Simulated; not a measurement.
**Two structures of Al2Cu under several functionals**

Plane-wave DFT with scalar-relativistic PAW potentials (420 eV, r2SCAN 500 eV). Each structure was relaxed within its symmetry at each level.
A. I4/mcm, 6 atoms in the computed cell, a = 5.992 Å, c = 4.829 Å; sites (symmetry × multiplicity) Al m.2m × 8, Cu 422 × 4
B. Fm-3m, 3 atoms in the computed cell, a = 5.726 Å; sites (symmetry × multiplicity) Al -43m × 8, Cu m-3m × 4
(cells at PBEsol)

Does the choice of functional change which is lower?

| level | E(B) − E(A) (meV/atom) | V(A) (Å³/atom) | V(B) (Å³/atom) |
| --- | --- | --- | --- |
| PBEsol | -5.9 | 14.45 | 15.65 |
| PBE | -22.2 | 14.91 | 16.12 |
| r2SCAN | -50 | 14.39 | 15.71 |
| LDA | -24.1 | 14.03 | 15.19 |

No: at every level B is lower; the difference varies by 44 meV/atom between levels. Functionals that bind more strongly (LDA, PBEsol, a dispersion term) tend to favour the denser structure.

Cost: 8 timed runs behind this (inputs of 3 to 6 atoms) took 16 s to 5.5 min of wall time each (median 52 s), on 1 to 4 threads of various Arm Neoverse and Intel Xeon processors. The hosts were shared, and the program was a development build.
